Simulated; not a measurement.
## What is wrong with this input? (TiSi)

Someone meant to compute TiSi with r2SCAN, plane waves and PAW and wrote this input.

```yaml
crystal:
  lattice:
    - [3.798949, 0.0, 0.0]
    - [0.0, 1.806697, 2.139481]
    - [0.0, -1.806697, 2.139481]
  atoms:
    - { symbol: Ti, position: [0.0, 0.044836, 0.044836] }
    - { symbol: Si, position: [0.5, 0.556664, 0.556664] }
basis:
  ecutwfc: 500
kpoints:
  mp_grid: { grid: [12, 16, 16] }
hamiltonian:
  xc: r2scan
scf:
  occupations: { method: gaussian, width: 0.1 }
  max_iter: 2
  convergence: { accept_max_iter: true }
  initial_density: { chi_scale: 0, normalization: atom }
output:
  forces: true
  stress: true
  eigenvalues: true
```

Command:

```bash
dft run input.yaml --threads 1 --pin off --max-ram 2560MiB --backend cpu --events-out ev --progress --plain --runs-dir out
```

From the log (HF is the Harris–Foulkes energy, dr2 the density residual in eV):

```text
Warning: output.stress: scf.convergence.accept_max_iter lets an SCF close with its threshold on dr2 unmet. What such a close leaves in the stress no threshold then bounds, and a free energy that looks settled does not show it. To mend it, remove scf.convergence.accept_max_iter
Pseudopotential: Ti, paw, valence charge 12, recommended cutoff 500 eV (meta_gga)
Pseudopotential: Si, paw, valence charge 4, recommended cutoff 500 eV (meta_gga)
Crystal: 2 atoms, lattice volume = 29.369 Å³
Basis set: ecut = 500 eV, 741 PW (Γ), exchange–correlation on 120×96×96 points (64 copies of the dense FFT grid, shifted against one another)
Bands: 12, of which v1, the nominal top of the filled ones, is band 8 counted from 1 (7 counted from 0)
Symmetry: 4 space group operations
Space group: Amm2 (ITA 38), of the structure as read, at distance tolerance 3.1e-5 Å
k-points: 511 of 3072 (time reversal used)
PAW frozen core: Ti, regenerated for the run's functional (the file was generated under x = pbe(κ = 0.804, μ = 0.2195), c = pbe(β = 0.0667))
PAW frozen core: Si, regenerated for the run's functional (the file was generated under x = pbe(κ = 0.804, μ = 0.2195), c = pbe(β = 0.0667))
Initial density: superposition of atomic densities
SCF iter   1: HF=-3144.518622 eV  Δρ=5.01e-2  dr2=6.55e-1  dr2_τ=2.43e-2
SCF iter   2: F=-3144.462963 eV  HF=-3144.505869 eV  Δρ=2.49e-2  dr2=1.82e-1  dr2_τ=5.67e-3
stopped at the declared iteration budget: scf.max_iter = 2 spent with dr2 = 1.8e-1 eV against the standard gate 1.0e-7 eV (scf.convergence.accept_max_iter; the run is reported unconverged — every observable carries the unconverged density's error)
SCF 1 stopped at its iteration budget after 2 iterations (unconverged): F = -3144.462963 eV  dr2 = 1.82e-1
SCF stopped at the declared iteration budget after 2 iterations (unconverged)
the last check of whether an eigenvalue changes by more than its tolerance under the output density was not made (not_closed_by_the_thresholds)
Free energy (F): -3144.462963 eV
E sigma→0 (E₀):  -3144.459818 eV
Entropy (-TS):   -0.006290 eV (-3.145 meV/atom)
Fermi energy:    13.392696 eV
--- Forces (eV/Å), atoms counted from 1 ---
  atom   1  Ti    -0.00000000    -0.00000000     0.03993709
  atom   2  Si     0.00000000    -0.00000000    -0.04509513
--- Stress (GPa, compression-positive) ---
       -0.050217      -0.000000      -0.000000
       -0.000000      -1.915119       0.000000
       -0.000000       0.000000      -4.360360
  P = ⅓ Tr σ = -2.1086 GPa (-21.086 kbar)
```

Task: Why did this happen?

Result: The fault is an unconverged density accepted at the iteration limit. The numbers come from a density that isn't self-consistent. The cure is a higher limit and no acceptance.

The change to the input (which also takes the starting density of the reference run):

```diff
 scf:
-  max_iter: 2
-  convergence: { accept_max_iter: true }
-  initial_density: { chi_scale: 0, normalization: atom }
```

The mended run converges, with no gap, a largest force of 0.043 eV/Å.

The mended run took 50 s on 1 thread of Intel(R) Xeon(R) Platinum 8259CL CPU @ 2.50GHz (Skylake/Cascade Lake) (shared host), peak memory 0.66 GiB.